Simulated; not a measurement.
# Pt (P6_3/mmc): further runs, part 2 of 2

The steps go on from the part before.

## (3) Phonons, PBEsol

File input.yaml:

```yaml
crystal:
  lattice:
    - [2.7606656158, 0.0, 0.0]
    - [-1.3803328079, 2.3908065546, 0.0]
    - [0.0, 0.0, 4.792134]
  atoms:
    - { symbol: Pt, position: [0.3333333333, 0.6666666667, 0.25] }
    - { symbol: Pt, position: [0.6666666667, 0.3333333333, 0.75] }
hamiltonian:
  xc: pbesol
  pseudopotentials: { kind: paw }
kpoints:
  mp_grid: { grid: [10, 10, 6] }
scf:
  occupations: { method: fermi_dirac, width: 0.05 }
phonons:
  method: dfpt
  qmesh: [2, 2, 2]
  temperatures: { t_max: 1000, t_step: 100 }
  qpath:
    path:
      - [[0.0, 0.0, 0.0], [0.5, 0.0, 0.0], [0.3333333333, 0.3333333333, 0.0], [0.0, 0.0, 0.0], [0.0, 0.0, 0.5], [0.5, 0.0, 0.5], [0.3333333333, 0.3333333333, 0.5], [0.0, 0.0, 0.5]]
      - [[0.5, 0.0, 0.5], [0.5, 0.0, 0.0]]
      - [[0.3333333333, 0.3333333333, 0.0], [0.3333333333, 0.3333333333, 0.5]]
    npoints: 8
```

Potentials or basis: built-in PAW.

Command:

```
dft run input.yaml --threads 2 --pin off --max-ram 5632MiB --backend cpu --events-out ev --progress --plain --runs-dir out
```

What it wrote:

```text
Warning: RAYON_NUM_THREADS=2 ignored (pool sized by the plan → 2); use --threads N
Engine: dft, aarch64-unknown-linux-gnu
Pseudopotentials: kind: paw
Pseudopotential: Pt, paw, valence charge 18, recommended cutoff 420 eV (normal), Pt.paw
Functional definition: PBEsol
  exchange = pbesol_x
  correlation = pbesol_c
Crystal: 2 atoms, lattice volume = 31.629 Å³
Basis set: ecut = 420 eV, 623 PW (Γ), exchange–correlation on 40×40×72 points (8 copies of the dense FFT grid, shifted against one another)
Bands: 22, of which v1, the nominal top of the filled ones, is band 18 counted from 1 (17 counted from 0)
Symmetry: 24 space group operations
k-points: 56 of 600
Non-local potential: Pt, projectors of the file, l = 0: 3, l = 1: 2, l = 2: 2, l = 3: 1
PAW form: soft (Blöchl's): semilocal exchange-correlation on the pseudo side does not see the compensation charge
PAW frozen core: Pt, regenerated for the run's functional, and the local potential with it (the file was generated under x = pbe(κ = 0.804, μ = 0.2195149727645171), c = pbe(β = 0.06672455060314922))
PAW one-centre angular grid: Pt, 590 points (default); XC on 64 Gauss nodes
Initial density: superposition of atomic densities (neutral atoms: chi_scale 0, normalization atom), corrected by the library's trained network
Initial wavefunctions: pseudopotential atomic-orbital guess
Functional: x = pbesol(κ = 0.804, μ = 0.12345679012345678), c = pbesol(β = 0.046)
SCF iter   1: F=—  HF=-24767.468418 eV  |F-HF|=—  |Δ(HF+E_count)|=         —  Δρ=1.04e-2  dr2=2.03e-2  ethr=1.77e-3  ⟨swp⟩=5.2  Hψ=4794  notcnv=0
preconditioner: auto → Kerker (q_TF=auto, 2.788 Å⁻¹)  [metal: Δε(μ)=0.006 eV  Ē_g=9.015 eV  σ=0.050 eV  W_gap=0.03  n_scr=10 (ndim 8)  ℏωp=29.5 eV  f_vac=0.000  D(μ)=4.31/eV (n_scr^D=66)]
SCF iter   2: F=—  HF=-24767.465704 eV  |F-HF|=—  |Δ(HF+E_count)|=   2.71e-3  Δρ=4.86e-3  dr2=4.88e-3  ethr=5.65e-5  ⟨swp⟩=2.2  Hψ=2104  notcnv=0
SCF iter   3: F=—  HF=-24767.464535 eV  |F-HF|=—  |Δ(HF+E_count)|=   1.17e-3  Δρ=8.03e-4  dr2=1.20e-4  ethr=1.36e-5  ⟨swp⟩=2.1  Hψ=1716  notcnv=0
SCF iter   4: F=—  HF=-24767.464531 eV  |F-HF|=—  |Δ(HF+E_count)|=   3.76e-6  Δρ=1.32e-4  dr2=4.78e-6  ethr=3.34e-7  ⟨swp⟩=2.1  Hψ=1918  notcnv=0
SCF iter   5: F=—  HF=-24767.464535 eV  |F-HF|=—  |Δ(HF+E_count)|=   3.85e-6  Δρ=3.38e-5  dr2=2.09e-7  ethr=1.33e-8  ⟨swp⟩=1.6  Hψ=1820  notcnv=0
SCF iter   6: F=—  HF=-24767.464538 eV  |F-HF|=—  |Δ(HF+E_count)|=   2.59e-6  Δρ=7.26e-6  dr2=1.17e-8  ethr=5.81e-10  ⟨swp⟩=2.3  Hψ=1833  notcnv=0
SCF iter   7: F=—  HF=-24767.464538 eV  |F-HF|=—  |Δ(HF+E_count)|=  9.31e-10  Δρ=1.15e-6  dr2=2.89e-10  ethr=3.26e-11  ⟨swp⟩=2.6  Hψ=2033  notcnv=0
SCF iter   8: F=—  HF=-24767.464538 eV  |F-HF|=—  |Δ(HF+E_count)|=  7.28e-12  Δρ=2.21e-7  dr2=1.29e-11  ethr=1.00e-12  ⟨swp⟩=2.2  Hψ=1823  notcnv=0
SCF iter   9: F=-24767.464538 eV  HF=-24767.464538 eV  |F-HF|=3.64e-12  |Δ(HF+E_count)|=  7.28e-12  Δρ=5.73e-8  dr2=4.72e-13  ethr=1.00e-12  ⟨swp⟩=5.0  Hψ=5084  notcnv=0
SCF 1 converged in 9 iterations: F = -24767.464538 eV  dr2 = 4.72e-13
NSCF: frozen V_eff on 56 k-points
WARN: eigensolver did not converge in 2 slots of this pass, the one above among them; of largest residual over every band (k=24): 1 band(s) unlocked (lowest unlocked band 21, counted from 0; max residual 3.09e-6 eV among the unlocked bands, 3.09e-6 eV over every band); of lowest unlocked band (k=24): band 21
NSCF: frozen V_eff on 124 k-points
DFPT response loops at q = (0, 0, 0) (fractional): preconditioner auto → Kerker (q_TF=auto, 2.788 Å⁻¹) (partly filled bands, converged f_vac=0.000); β = 1.00, the filter's whole step (`scf.mixing.beta` (0.50) is not read by the response loops under this deck's `scf.mixing.preconditioner`; to damp them name `kerker` or `kerker_dos`, under which they read `scf.mixing.beta`, and type it under 1.00, their step now; both keys bind the ground state too); Broyden in place of MSR1
NSCF: frozen V_eff on 248 k-points
DFPT response loops at q = (0, 0, -0.5) (fractional): mixed as the last ones told, above
NSCF: frozen V_eff on 248 k-points
DFPT response loops at q = (0, -0.5, 0) (fractional): mixed as the last ones told, above
NSCF: frozen V_eff on 248 k-points
DFPT response loops at q = (0, -0.5, -0.5) (fractional): mixed as the last ones told, above
SCF converged after 9 iterations
Free energy (F): -24767.464538 eV
Harris-Foulkes:  -24767.464538 eV  (|F-HF|=3.64e-12)
Internal energy: -24767.428651 eV  (E = F + TS)
E sigma→0 (E₀):  -24767.446594 eV
Entropy (-TS):   -0.035887 eV (-17.943 meV/atom)
Fermi energy:    21.751095 eV
--- Per-component energies (eV) ---
  E_band       = -307.214730
  E_kinetic    = 1272.885601
  E_local      = -3058.051834  (includes V_loc(G=0)·N_el)
  E_nonlocal   = 406.128134
  E_hartree    = 1128.300953
  E_xc         = -519.422816
  E_vxc        = -603.153020  (∫ρ·V_xc dr)
  E_paw        = -18632.452256  (= ΣΔE_a)
  E_vpaw       = -581.625877  (= ΣTr[D̂ρ^β])
  E_aug_tail   = 0.000384  (compensation charges beyond the density's cutoff)
  E_ewald      = -5365.390779
  E_core_change = 0.573962  (= ΣΔE_core)
  E_smearing   = -0.035887  (= −TS)
  E_closure    = 0.000000  (closes the sum)
  Σ components = -24767.464538   (vs F -24767.464538, Δ=0.00e0)
--- Band table (eV; the first three rows and the last of 56) ---
  k-point 0: bands = ["-76.5893", "-76.5703", "-30.8162", "-30.6405", "-30.6405", "-30.6007", "-30.6007", "-30.4881", "11.9988", "14.6620", "17.8132", "18.3291", "18.3291", "18.6950", "18.6950", "19.9730", "19.9730", "20.9707", "21.5551", "21.5551", "26.4117", "36.7907"]
  k-point 1: bands = ["-76.5880", "-76.5716", "-30.7946", "-30.6378", "-30.6378", "-30.6034", "-30.6034", "-30.5105", "12.2337", "14.6200", "17.7569", "18.2990", "18.2990", "18.6288", "18.6288", "19.9995", "20.1410", "20.1410", "21.5045", "21.5045", "27.8313", "36.1492"]
  k-point 2: bands = ["-76.5845", "-76.5751", "-30.7354", "-30.6306", "-30.6306", "-30.6107", "-30.6107", "-30.5713", "12.8829", "14.3782", "17.6657", "18.2763", "18.2763", "18.4780", "18.4780", "18.5658", "20.5383", "20.5383", "21.3215", "21.3215", "30.6553", "35.4194"]
  k-point 55: bands = ["-76.5536", "-76.5536", "-30.9325", "-30.9325", "-30.8553", "-30.8553", "-30.5756", "-30.5756", "16.5188", "16.5188", "17.3383", "17.3383", "18.0962", "18.0962", "19.3891", "19.3891", "21.6566", "21.6566", "27.0556", "27.0556", "28.9991", "28.9991"]
--- Phonons (Γ-DFPT): 2 representative perturbations + reference (Σ response iterations 6) ---
  ASR residual: 4.632e-4 → 0.000e0 eV/Å²; symmetrization residual: 7.413e-12 eV/Å²
  ASR residual per site (eV/Å²): 4.63e-4 4.63e-4
  Γ frequencies (cm⁻¹): -34.49 -34.49 0.00 0.00 0.00 154.99
--- Phonons (arbitrary-q DFPT): 4 irreducible q on the 2×2×2 mesh ---
  q = [0.0000, 0.0000, 0.0000] (star 1, of the zone-centre solve; hermiticity 1.78e-14, symmetrization 8.60e-13): -34.49 -34.49 -0.00 0.00 0.00 154.99
  q = [0.0000, 0.0000, -0.5000] (star 1, 2 solved perturbations in 180 linear systems a pass and spin channel, the states on 124 of 600 k-point pairs; hermiticity 1.77e-11, symmetrization 8.82e-12): -19.16 -19.16 -19.16 -19.16 108.75 108.75
  q = [0.0000, -0.5000, 0.0000] (star 3, 3 solved perturbations on 124 of 600 k-point pairs; hermiticity 5.18e-5, symmetrization 2.29e-5): 55.52 88.20 96.88 102.42 150.61 166.99
  q = [0.0000, -0.5000, -0.5000] (star 3, 3 solved perturbations on 124 of 600 k-point pairs; hermiticity 2.22e-5, symmetrization 1.36e-5): 87.65 87.65 92.01 92.01 160.45 160.45
  sum rule: each row above includes the acoustic sum rule's correction from the zone centre's row sums; it moved no ω² by more than (0.80 cm⁻¹)²
  mesh force constants: q→R imaginary residual 8.12e-18; ASR residual 4.632e-4 → 0.000e0 eV/Å²; symmetrization residual 7.105e-15 eV/Å²
  interpolated dispersion: 75 rows × 6 modes
  density of states and harmonic sums: on the 26×26×14 q-mesh, interpolated from the force constants of a 2×2×2 supercell (no non-analytic term)
  largest difference from the sums on the solved wave vectors: F 2.49e-1 eV, S 3.41e-4 and C_V 9.17e-5 eV/K
  zero-point energy: 0.036926 eV/cell   skipped modes (ω ≤ 0): 79, of them read as no rigid motion or as one in doubt: 76 (6.150e-2 modes/cell left out, lowest -34.49 cm⁻¹)   left out of the sums: 1.03e-2 of the cell's modes: C_V's classical limit lies that fraction below 3 k_B per atom; for a crystal, a wire or a layer, F and S can be off by more, and a phonons.interpolated_qmesh denser along its periods is the remedy for the sampling
```

Run time: 37 s. Hardware: 2 threads of Arm Neoverse V2, shared host; peak memory 0.56 GiB.

Results:

```yaml
Free_energy: -24767.4645 eV
Band_gap_on_the_k_mesh: none (metal or under the smearing width)
Highest_phonon_frequency: 167 cm⁻¹
Most_unstable_mode: 34i cm⁻¹
```

Phonon frequencies in cm⁻¹ (negative: imaginary):
| q point | frequencies |
| --- | --- |
| (0.000, 0.000, 0.000) | -34 -34 0 0 0 155 |
| (0.000, 0.000, -0.500) | -19 -19 -19 -19 109 109 |
| (0.000, -0.500, 0.000) | 56 88 97 102 151 167 |
| (0.000, -0.500, -0.500) | 88 88 92 92 160 160 |

Caveat: some modes are imaginary; the q mesh is small, so phonon branches between its points and thermal values are rough; the PAW data sets come from PBE, with cores solved anew for the run's functional, which leaves a small shift of forces and pressure; some levels weren't fully converged. Spin-orbit coupling is left out, which matters for the levels of Pt.

## (4) Elastic constants, PBEsol

File input.yaml:

```yaml
crystal:
  lattice:
    - [2.7606656158, 0.0, 0.0]
    - [-1.3803328079, 2.3908065546, 0.0]
    - [0.0, 0.0, 4.792134]
  atoms:
    - { symbol: Pt, position: [0.3333333333, 0.6666666667, 0.25] }
    - { symbol: Pt, position: [0.6666666667, 0.3333333333, 0.75] }
hamiltonian:
  xc: pbesol
  pseudopotentials: { kind: paw }
kpoints:
  mp_grid: { grid: [10, 10, 6] }
scf:
  occupations: { method: fermi_dirac, width: 0.05 }
output:
  forces: true
  stress: true
elastic:
  mode: clamped_ion
  stencil: two_point
```

Command:

```
dft run input.yaml --threads 2 --pin off --max-ram 5632MiB --backend cpu --events-out ev --progress --plain --runs-dir out
```

Wall time 11 s (2 threads of Arm Neoverse V2, shared host); peak memory 0.37 GiB.

The run converged. Its results:

```yaml
Free_energy: -24767.4645 eV
Pressure: -10.6 GPa
Band_gap_on_the_k_mesh: none (metal or under the smearing width)
Voigt_bulk_modulus: 223 GPa
```

Stress tensor (GPa, compression positive):
```
-10.85   0.00   0.00
  0.00 -10.85   0.00
  0.00   0.00 -10.20
```

Levels at points of the mesh, in eV from the Fermi level:
| k point | band 14 | band 15 | band 16 | band 17 | band 18 | band 19 | band 20 | band 21 | band 22 |
| --- | --- | --- | --- | --- | --- | --- | --- | --- | --- |
| (0.00, 0.00, 0.00) | -3.06 | -3.06 | -1.78 | -1.78 | -0.78 | -0.20 | -0.20 | 4.66 | 15.04 |
| (0.00, 0.00, -0.50) | -3.41 | -3.41 | -3.41 | -0.77 | -0.77 | -0.77 | -0.77 | 11.86 | 11.86 |
| (0.00, -0.50, 0.00) | -2.93 | -2.61 | 0.03 | 0.31 | 0.51 | 2.25 | 3.72 | 7.22 | 8.79 |
| (0.00, -0.50, -0.50) | -1.78 | -0.86 | -0.86 | 0.42 | 0.42 | 1.66 | 1.66 | 6.43 | 6.43 |

Elastic tensor in Voigt notation (GPa, ions clamped, in the Cartesian axes of the cell as first typed):
```
375 162 162   0   0   0
162 375 162   0   0   0
163 163 281   0   0   0
  0   0   0   9   0   0
  0   0   0   0   9   0
  0   0   0   0   0 107
```

Caveat: the cell is more than 3 GPa from zero pressure, which shifts response properties; elastic constants of metals need much finer meshes, so these are rough; the PAW data sets come from PBE, with cores solved anew for the run's functional, which leaves a small shift of forces and pressure. Spin-orbit coupling is left out, which matters for the levels of Pt.

## (5) Overview

```csv
task,spin,k mesh,points for each segment of the path,q mesh,atoms under strain,gap on the mesh (eV),pressure (GPa)
band structure,"SOC, no magnetisation",11 × 11 × 6,14,-,-,none,-10.2
phonons,off,10 × 10 × 6,8,2 × 2 × 2,-,none,-
elastic constants,off,10 × 10 × 6,-,-,clamped,none,-10.6
```

Alike in all rows: level PBEsol; potentials or basis built-in PAW; cell as given; cutoff (eV) 420; smearing fermi-dirac 0.05 eV.

Caveats: the PAW data sets come from PBE, with cores solved anew for the run's functional, which leaves a small shift of forces and pressure; some modes are imaginary (some runs); some levels weren't fully converged (some runs); the cell is more than 3 GPa from zero pressure, which shifts response properties (some runs); elastic constants of metals need much finer meshes, so these are rough (some runs).

Total energies depend on the potentials used, so only differences within one code and one set of settings carry meaning.
